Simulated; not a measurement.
ScAl3: a prediction, then the measurements

Method: DFT PBEsol, scalar-relativistic, plane waves, PAW.

Settings: cutoff 420 eV, Γ-centred mesh 10×10×10 on the computed 4-atom cell, Gaussian smearing of 0.10 eV; no spin polarisation.

Relaxed structure, symmetry kept:

```
CELL_PARAMETERS angstrom
4.07130 0.00000 0.00000
0.00000 4.07130 0.00000
0.00000 0.00000 4.07130
ATOMIC_POSITIONS crystal
Sc 0.00000 0.00000 0.00000
Al 0.50000 0.00000 0.50000
Al 0.00000 0.50000 0.50000
Al 0.50000 0.50000 0.00000
```

| Quantity | Value |
| --- | --- |
| Space group | Pm-3m (No. 221) |
| Volume per atom | 16.87 Å³ |
| Formation energy from the elements' standard states (uncorrected) | -0.472 eV/atom |
| Kohn–Sham band gap | none (metal) |
| Density of states at the Fermi level | 1.30 states/eV per cell |
| Löwdin character within 0.5 eV of the Fermi level | Sc 3d 42 %, Al 3p 42 %, Al 3s 10 % |
| Bulk modulus | 92 GPa |
| Its pressure derivative | 4.1 |
| Bader charges (e) | Sc (1 in the cell) 1.10, Al (3 in the cell) -0.37 |

**Experimental background.**

“A Combined Experimental and First-Principles Based Assessment of Finite-Temperature Thermodynamic Properties of Intermetallic Al3Sc”, 2021, pmc:8067998 quotes, for a bulk crystal of ScAl3: lattice constant a 4.103 Å at 300 K; bulk modulus 91.5 ± 1.1 GPa at 298 K.

Against the measured lattice constant a of ScAl3, 4.103 Å (300 K; quoted in the paper above), the calculated 4.071 Å is off by -0.8 %. The calculation is for 0 K without zero-point motion. Measured bulk modulus of ScAl3: 91.5 GPa (298 K; quoted in the paper above). This calculation gives 92 GPa (+0.4 %).

Cost: 11 of the runs behind this took 0.42 to 22 s of wall time each (median 2.9 s), on 1 to 4 threads of Arm Neoverse V2 or Intel Xeon Platinum 8488C (Sapphire Rapids), where recorded. Of these: PBEsol single point (8 runs), 2.3 to 22 s each on one thread; PBEsol cell relaxation, 11 s on one thread. Each time covers all that its run computed. Some hosts were shared, and the program was a development build.
